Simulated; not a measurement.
**AgO: single point with PBE**

AgO:

```
Ag O
1.0
     0.00000    2.40800    2.40800
     2.40800    0.00000    2.40800
     2.40800    2.40800    0.00000
Ag O
1 1
Direct
  0.00000 0.00000 0.00000
  0.75000 0.75000 0.75000
```

```json
{
 "Program": "unnamed code",
 "Task": "single point",
 "Functional": "PBE",
 "Potentials or basis": "all-electron LAPW, scalar-relativistic",
 "Cutoff": "364 eV (chosen from the basis error)",
 "Basis error allowed": "0.002 eV/atom",
 "k mesh": "7 × 7 × 7",
 "Occupations": "fermi-dirac, width 0.04 eV",
 "Spin": "no spin polarisation"
}
```

```
Pressure               : 17.9 GPa
Band gap on the k mesh : none (metal or under the smearing width)
```

Levels at points of the mesh, in eV from the Fermi level:
```
           k point  band 20  band 21  band 22  band 23  band 24  band 25
(0.00, 0.00, 0.00)     0.26     0.88     0.88     0.88    14.17    14.17
```

It took 4.5 s on 1 thread of Intel(R) Xeon(R) 6975P-C (Granite Rapids) (shared host), peak memory 0.28 GiB.

Caveat: the k mesh is thin for a metal, which can move the energy by tens of meV per atom; so large a pressure means that the cell lies far from this level's equilibrium, or that cutoff or potentials fall short; an odd number of electrons without spin polarisation forces a metal; a magnetic or distorted state may lie lower.
